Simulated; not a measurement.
Input and command of a calculation (plane waves; scalar-relativistic PAW potentials unless the input names others):

```yaml
crystal:
  lattice:
    - [5.31603877, 0.0, 0.0]
    - [-1.32900969, 4.07660828, 0.0]
    - [0.0, 0.0, 19.72086039]
  atoms:
    - { symbol: P, position: [0.4468098299, 0.7872393196, 0.344812542] }
    - { symbol: P, position: [0.9468098299, 0.7872393196, 0.344812542] }
    - { symbol: P, position: [0.1968098299, 0.7872393196, 0.4050213962] }
    - { symbol: P, position: [0.6968098299, 0.7872393196, 0.4050213962] }
    - { symbol: P, position: [0.3031901701, 0.2127606804, 0.4293293915] }
    - { symbol: P, position: [0.8031901701, 0.2127606804, 0.4293293915] }
    - { symbol: P, position: [0.0479243632, 0.1918002927, 0.4898410888] }
    - { symbol: P, position: [0.5479243632, 0.1918002927, 0.4898410888] }
    - { symbol: P, position: [0.4397086399, 0.7619895406, 0.5041806547] }
    - { symbol: P, position: [0.9397086399, 0.7619895406, 0.5041806547] }
    - { symbol: P, position: [0.1711707016, 0.6886724762, 0.559965079] }
    - { symbol: P, position: [0.6711707016, 0.6886724762, 0.559965079] }
    - { symbol: "N", position: [0.2961707016, 1.4386724762, 0.5307009383] }
basis:
  ecutwfc: 420
kpoints:
  mp_grid: { grid: [5, 6, 1] }
hamiltonian:
  xc: pbe
  dispersion: d3bj
scf:
  occupations: { method: gaussian, width: 0.1 }
  max_iter: 80
output:
  forces: true
  eigenvalues: true
efield:
  axis: 3
  dipole_correction: true
  ramp_width: 0.04
```

```bash
dft run input.yaml --threads 2 --pin off --max-ram 5120MiB --backend cpu --events-out ev --progress --plain --runs-dir out
```

Abridged log:
```
Basis set: ecut = 420 eV, 8325 PW (Γ), exchange–correlation on 72×60×270 points (8 copies of the dense FFT grid, shifted against one another)
Bands: 46, of which v1, the nominal top of the filled ones, is band 33 counted from 1 (32 counted from 0)
Symmetry: 1 space group operations
k-points: 16 of 30 (time reversal used)
SCF iter   1: F=—  HF=-9407.955199 eV  |F-HF|=—  |Δ(HF+E_count)|=         —  Δρ=1.23e-2  dr2=3.25e0  ethr=1.77e-3  p=-0.011 e·Å  D=-4.46e-3 V/Å  ΔV_dip=0.09 eV  dr2_dipole=3.37e-1  V_vac-E_F(+/−)=4.06/3.97 eV  ⟨swp⟩=14.3  Hψ=6294  notcnv=0  defer=20
efield: sawtooth ramp at fractional position 0.9324 (placed from the atoms, in the widest stretch of the axis that holds none; the zero of the levels goes with the place), width 0.0400; the density the first Hamiltonian is built on has a dipole p = -0.011 e·Å; the dipole correction subtracts the counter field D = -4.46e-3 V/Å, which shifts the + side's vacuum level by +0.09 eV against the − side's; the planar-averaged density in the ramp window peaks in size at 3.2e-5 e/Å³
SCF iter   2: F=—  HF=-9407.658446 eV  |F-HF|=—  |Δ(HF+E_count)|=   2.97e-1  Δρ=8.25e-3  dr2=5.52e-1  ethr=1.77e-3  p=0.054 e·Å  D=2.29e-2 V/Å  ΔV_dip=-0.45 eV  dr2_dipole=9.37e-5  V_vac-E_F(+/−)=4.65/5.10 eV  ⟨swp⟩=4.9  Hψ=2015  notcnv=0  defer=109
SCF iter   3: F=—  HF=-9407.550485 eV  |F-HF|=—  |Δ(HF+E_count)|=   1.08e-1  Δρ=3.23e-3  dr2=1.85e-1  ethr=8.50e-4  p=0.053 e·Å  D=2.26e-2 V/Å  ΔV_dip=-0.45 eV  dr2_dipole=6.47e-3  V_vac-E_F(+/−)=4.46/4.91 eV  ⟨swp⟩=3.8  Hψ=1662  notcnv=0  defer=109
SCF iter   4: F=—  HF=-9407.519625 eV  |F-HF|=—  |Δ(HF+E_count)|=   3.09e-2  Δρ=1.13e-3  dr2=2.83e-2  ethr=2.85e-4  p=0.057 e·Å  D=2.41e-2 V/Å  ΔV_dip=-0.48 eV  dr2_dipole=9.34e-4  V_vac-E_F(+/−)=4.51/4.98 eV  ⟨swp⟩=2.8  Hψ=1273  notcnv=0  defer=109
SCF iter   5: F=—  HF=-9407.515416 eV  |F-HF|=—  |Δ(HF+E_count)|=   4.21e-3  Δρ=4.30e-4  dr2=2.20e-3  ethr=4.36e-5  p=0.059 e·Å  D=2.49e-2 V/Å  ΔV_dip=-0.49 eV  dr2_dipole=1.27e-5  V_vac-E_F(+/−)=4.56/5.05 eV  ⟨swp⟩=2.2  Hψ=1119  notcnv=0  defer=109
SCF iter   6: F=—  HF=-9407.515362 eV  |F-HF|=—  |Δ(HF+E_count)|=   5.38e-5  Δρ=1.69e-4  dr2=2.44e-4  ethr=3.38e-6  p=0.059 e·Å  D=2.50e-2 V/Å  ΔV_dip=-0.49 eV  dr2_dipole=2.01e-5  V_vac-E_F(+/−)=4.57/5.06 eV  ⟨swp⟩=2.8  Hψ=1276  notcnv=0  defer=109
SCF iter   7: F=—  HF=-9407.515347 eV  |F-HF|=—  |Δ(HF+E_count)|=   1.55e-5  Δρ=7.74e-5  dr2=5.43e-5  ethr=3.75e-7  p=0.058 e·Å  D=2.47e-2 V/Å  ΔV_dip=-0.49 eV  dr2_dipole=2.63e-6  V_vac-E_F(+/−)=4.57/5.06 eV  ⟨swp⟩=3.1  Hψ=1407  notcnv=0  defer=109
SCF iter   8: F=—  HF=-9407.515393 eV  |F-HF|=—  |Δ(HF+E_count)|=   4.56e-5  Δρ=3.17e-5  dr2=9.66e-6  ethr=8.36e-8  p=0.058 e·Å  D=2.47e-2 V/Å  ΔV_dip=-0.49 eV  dr2_dipole=3.25e-7  V_vac-E_F(+/−)=4.58/5.06 eV  ⟨swp⟩=2.9  Hψ=1433  notcnv=0  defer=109
SCF iter   9: F=—  HF=-9407.515393 eV  |F-HF|=—  |Δ(HF+E_count)|=   4.28e-9  Δρ=1.24e-5  dr2=1.04e-6  ethr=1.49e-8  p=0.058 e·Å  D=2.47e-2 V/Å  ΔV_dip=-0.49 eV  dr2_dipole=5.96e-8  V_vac-E_F(+/−)=4.58/5.06 eV  ⟨swp⟩=2.8  Hψ=1268  notcnv=0  defer=109
SCF iter  10: F=—  HF=-9407.515393 eV  |F-HF|=—  |Δ(HF+E_count)|=   5.31e-7  Δρ=5.07e-6  dr2=1.89e-7  ethr=1.60e-9  p=0.058 e·Å  D=2.47e-2 V/Å  ΔV_dip=-0.49 eV  dr2_dipole=7.28e-11  V_vac-E_F(+/−)=4.58/5.06 eV  ⟨swp⟩=3.0  Hψ=1468  notcnv=0  defer=109
SCF iter  11: F=-9407.515393 eV  HF=-9407.515393 eV  |F-HF|=7.05e-8  |Δ(HF+E_count)|=   2.52e-7  Δρ=2.17e-6  dr2=4.02e-8  ethr=1.54e-10  p=0.058 e·Å  D=2.47e-2 V/Å  ΔV_dip=-0.49 eV  dr2_dipole=1.92e-9  V_vac-E_F(+/−)=4.58/5.06 eV  ⟨swp⟩=24.9  Hψ=5916  notcnv=0
SCF 1 converged in 11 iterations: F = -9407.515393 eV  dr2 = 4.02e-8
SCF converged after 11 iterations
Free energy (F): -9407.515393 eV
Harris-Foulkes:  -9407.515393 eV  (|F-HF|=7.05e-8)
Internal energy: -9407.486283 eV  (E = F + TS)
E sigma→0 (E₀):  -9407.500838 eV
Entropy (-TS):   -0.029111 eV (-2.239 meV/atom)
Fermi energy:    1.598975 eV
Dipole field:    D = 0.024706 V/Å  (p = 0.058352 e·Å, saw-weighted, corrected)
Work function:   Φ+ = 4.5760 eV   Φ− = 5.0632 eV
Levels:          The Fermi level and band energies are counted from a zero that moves with the ramp; work functions are not
  E_disp       = -5.993802  (pairwise vdW)
--- Forces (eV/Å), atoms counted from 1 ---
  atom   1  P      0.26162331    -0.73568573   -16.02564363
  atom   2  P      0.09001730    -0.87040902   -15.94463019
  atom   3  P      0.44475539    -9.42571379     8.49685370
  atom   4  P     -0.04219779   -10.25645873     8.47024303
  atom   5  P      0.60098868    10.14519336   -13.92903465
  atom   6  P     -0.44440175    12.12753045   -11.29499678
  atom   7  P     -1.40516199     6.95377071     9.58031280
  atom   8  P      2.10985413    10.73071457    11.36521329
  atom   9  P      2.88018665     4.29038481   -15.16456064
  atom  10  P     -0.34166727    -6.87972015   -11.71724249
  atom  11  P     -4.54577439     1.53423147    22.24356906
  atom  12  P      2.45925869    -3.29692399    18.33619394
  atom  13  N     -2.06748664   -14.31694274     5.58360910
```

Question: The run was meant for a cell not far from equilibrium. What is wrong with this input?

Answer: The fault is a lattice far too small (lattice vectors times 0.800). Setting it back cures it. The run converged all the same, with an energy at zero smearing 3.3 eV/atom above the reference's, largest force 22.755 eV/Å, no gap on the mesh, so convergence alone doesn't show that an input is right. A reference run of the cell with lattice vectors 6.6450 0.0000 0.0000; -1.6613 5.0958 0.0000; 0.0000 0.0000 24.6511 Å and the atoms in their places converged, and the end of its own relaxation has largest force 2.876 eV/Å (on an atom or along a direction that it held fixed), no gap on the mesh.

The run took 21 s on 2 threads of Arm Neoverse V2 (shared host), peak memory 0.67 GiB.